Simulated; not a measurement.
The following input was run with an electronic-structure code.

```yaml
crystal:
  lattice:
    - [3.3081252, 0.0093636, 0.06936]
    - [0.0093636, 3.3081252, -0.06936]
    - [0.13206, -0.13206, 6.42795447]
  atoms:
    - { symbol: Zr, position: [-0.0421072439, 0.5421072439, 0.6702998901] }
    - { symbol: Zr, position: [0.4994155107, 0.0005844893, 0.3068705917] }
    - { symbol: Ag, position: [0.0203793807, 0.4796206193, 0.1391602596] }
    - { symbol: Ag, position: [0.5223123525, -0.0223123525, 0.8836692586] }
basis:
  ecutwfc: 420
kpoints:
  mp_grid: { grid: [12, 12, 6] }
hamiltonian:
  xc: pbesol
scf:
  occupations: { method: gaussian, width: 0.1 }
output:
  forces: true
  stress: true
  eigenvalues: true
  populations: true
```

Launched with
```bash
dft run input.yaml --threads 1 --pin off --max-ram 1331MiB --backend cpu --events-out ev --progress --plain --runs-dir out
```

Level of theory: DFT PBEsol, scalar-relativistic, plane waves, PAW.

Part of what the program printed, abridged:

```
Pseudopotentials: kind: paw
Pseudopotential: Zr, paw, valence charge 12, recommended cutoff 420 eV (normal)
Pseudopotential: Ag, paw, valence charge 19, recommended cutoff 420 eV (normal)
Functional definition: PBEsol
Crystal: 4 atoms, lattice volume = 70.284 Å³
Basis set: ecut = 420 eV, 1377 PW (Γ), exchange–correlation on 48×48×90 points (8 copies of the dense FFT grid, shifted against one another)
Bands: 38, of which v1, the nominal top of the filled ones, is band 31 counted from 1 (30 counted from 0)
Symmetry: 2 space group operations
Space group: Cm (ITA 8), of the structure as read, at distance tolerance 4.1e-5 Å
k-points: 242 of 864 (time reversal used)
Initial density: superposition of atomic densities (neutral atoms: chi_scale 0, normalization atom), corrected by the library's trained network
Initial wavefunctions: pseudopotential atomic-orbital guess
Functional: x = pbesol(κ = 0.804, μ = 0.12345679), c = pbesol(β = 0.046)
SCF iter   1: F=—  HF=-23300.095023 eV  |F-HF|=—  |Δ(HF+E_count)|=         —  Δρ=8.90e-3  dr2=7.96e-2  ethr=1.77e-3  ⟨swp⟩=4.7  Hψ=28976  notcnv=0
SCF iter   2: F=—  HF=-23300.084660 eV  |F-HF|=—  |Δ(HF+E_count)|=   1.04e-2  Δρ=3.89e-3  dr2=2.38e-2  ethr=1.28e-4  ⟨swp⟩=1.0  Hψ=11147  notcnv=0
SCF iter   3: F=—  HF=-23300.081487 eV  |F-HF|=—  |Δ(HF+E_count)|=   3.17e-3  Δρ=1.10e-3  dr2=3.24e-3  ethr=3.84e-5  ⟨swp⟩=2.3  Hψ=11435  notcnv=0
SCF iter   4: F=—  HF=-23300.081000 eV  |F-HF|=—  |Δ(HF+E_count)|=   4.88e-4  Δρ=2.54e-4  dr2=1.47e-4  ethr=5.23e-6  ⟨swp⟩=2.0  Hψ=9756  notcnv=0
SCF iter   5: F=—  HF=-23300.080978 eV  |F-HF|=—  |Δ(HF+E_count)|=   2.15e-5  Δρ=5.18e-5  dr2=2.20e-6  ethr=2.37e-7  ⟨swp⟩=2.0  Hψ=11896  notcnv=0
SCF iter   6: F=—  HF=-23300.080955 eV  |F-HF|=—  |Δ(HF+E_count)|=   2.32e-5  Δρ=1.89e-5  dr2=2.40e-7  ethr=3.55e-9  ⟨swp⟩=2.0  Hψ=12313  notcnv=0
SCF iter   7: F=-23300.080955 eV  HF=-23300.080955 eV  |F-HF|=2.23e-8  |Δ(HF+E_count)|=   4.47e-8  Δρ=6.57e-6  dr2=3.27e-8  ethr=1.61e-10  ⟨swp⟩=7.9  Hψ=32431  notcnv=0
SCF 1 converged in 7 iterations: F = -23300.080955 eV  dr2 = 3.27e-8
SCF converged after 7 iterations
Free energy (F): -23300.080955 eV
Harris-Foulkes:  -23300.080955 eV  (|F-HF|=2.23e-8)
Internal energy: -23300.067579 eV  (E = F + TS)
E sigma→0 (E₀):  -23300.074267 eV
Entropy (-TS):   -0.013375 eV (-3.344 meV/atom)
Fermi energy:    18.384235 eV
--- Per-component energies (eV) ---
  E_band       = -584.416188
  E_kinetic    = 1737.750420
  E_local      = -6724.832024  (includes V_loc(G=0)·N_el)
  E_nonlocal   = 322.637946
  E_hartree    = 2960.588997
  E_xc         = -696.713827
  E_vxc        = -860.672656  (∫ρ·V_xc dr)
  E_paw        = -13465.840025  (= ΣΔE_a)
  E_vpaw       = -980.472135  (= ΣTr[D̂ρ^β])
  E_aug_tail   = 0.000625  (compensation charges beyond the density's cutoff)
  E_ewald      = -7434.636610
  E_core_change = 0.976919  (= ΣΔE_core)
  E_smearing   = -0.013375  (= −TS)
--- Forces (eV/Å), atoms counted from 1 ---
  atom   1  Zr     2.18394428    -2.18394428    -4.11513783
  atom   2  Zr     0.04432689    -0.04432689     5.59616697
  atom   3  Ag    -0.33379771     0.33379771    -2.77002615
  atom   4  Ag    -1.89445491     1.89445491     1.28901841
--- Stress (GPa, compression-positive) ---
       30.646545      -4.256544      -5.661942
       -4.256544      30.646545       5.661942
       -5.661943       5.661943      19.147910
  P = ⅓ Tr σ = 26.8137 GPa (268.137 kbar)
--- Band table (eV; the first three rows and the last of 242) ---
  k-point 0: bands = ["-75.2691", "-75.1360", "-38.8259", "-38.7986", "-38.7719", "-38.6631", "-38.5582", "-38.5407", "-30.3225", "-30.2420", "-8.6781", "-8.3640", "-8.2770", "-8.2692", "-8.1752", "-8.1382", "10.4114", "10.4971", "11.1496", "11.6363", "11.8513", "12.0143", "12.0641", "12.5525", "12.7906", "12.9092", "12.9968", "14.1567", "15.8699", "17.4885", "18.9932", "19.3183", "19.4903", "20.0584", "21.4744", "21.6512", "21.8385", "22.1085"]
  k-point 1: bands = ["-75.2691", "-75.1360", "-38.8259", "-38.7986", "-38.7719", "-38.6631", "-38.5582", "-38.5407", "-30.3216", "-30.2429", "-8.6736", "-8.3695", "-8.2781", "-8.2697", "-8.1743", "-8.1378", "10.5044", "10.5079", "11.1760", "11.6363", "11.8375", "12.0115", "12.0629", "12.5612", "12.7946", "12.9144", "12.9989", "13.8963", "15.8754", "17.5176", "18.9637", "19.4102", "19.5656", "19.9821", "21.4678", "21.5676", "21.7846", "22.0271"]
  k-point 2: bands = ["-75.2691", "-75.1360", "-38.8259", "-38.7986", "-38.7719", "-38.6631", "-38.5582", "-38.5407", "-30.3197", "-30.2447", "-8.6640", "-8.3811", "-8.2803", "-8.2706", "-8.1725", "-8.1368", "10.5194", "10.7344", "11.2275", "11.6368", "11.8101", "12.0061", "12.0599", "12.6097", "12.8053", "12.9248", "13.0030", "13.3521", "15.8566", "17.5784", "18.9129", "19.6359", "19.7462", "19.8758", "20.9969", "21.0688", "21.9140", "22.5144"]
  k-point 241: bands = ["-75.2672", "-75.1349", "-38.8468", "-38.8176", "-38.7665", "-38.6634", "-38.5717", "-38.5484", "-30.2412", "-30.1963", "-8.7275", "-8.6793", "-8.5429", "-8.4644", "-8.3989", "-8.3804", "11.2407", "11.3862", "11.4183", "11.4270", "12.6126", "12.6931", "12.6938", "12.8341", "13.0078", "13.2764", "15.0515", "15.6741", "16.6967", "16.8930", "17.3507", "17.3813", "19.2769", "19.8671", "22.1070", "22.2356", "23.1983", "23.2972"]
--- Löwdin populations: 4 sites ---
  site symbol q [e]
     0     Zr     12.1250
     1     Zr     12.2162
     2     Ag     18.5731
     3     Ag     18.5919
  spilling = 0.007965 (of n_electrons = 62.000000)
```

Self-consistency was reached.

The PBEsol single point behind this (4 atoms in its input) took 21 s (wall time) on one thread (processor not recorded). The program was a development build.
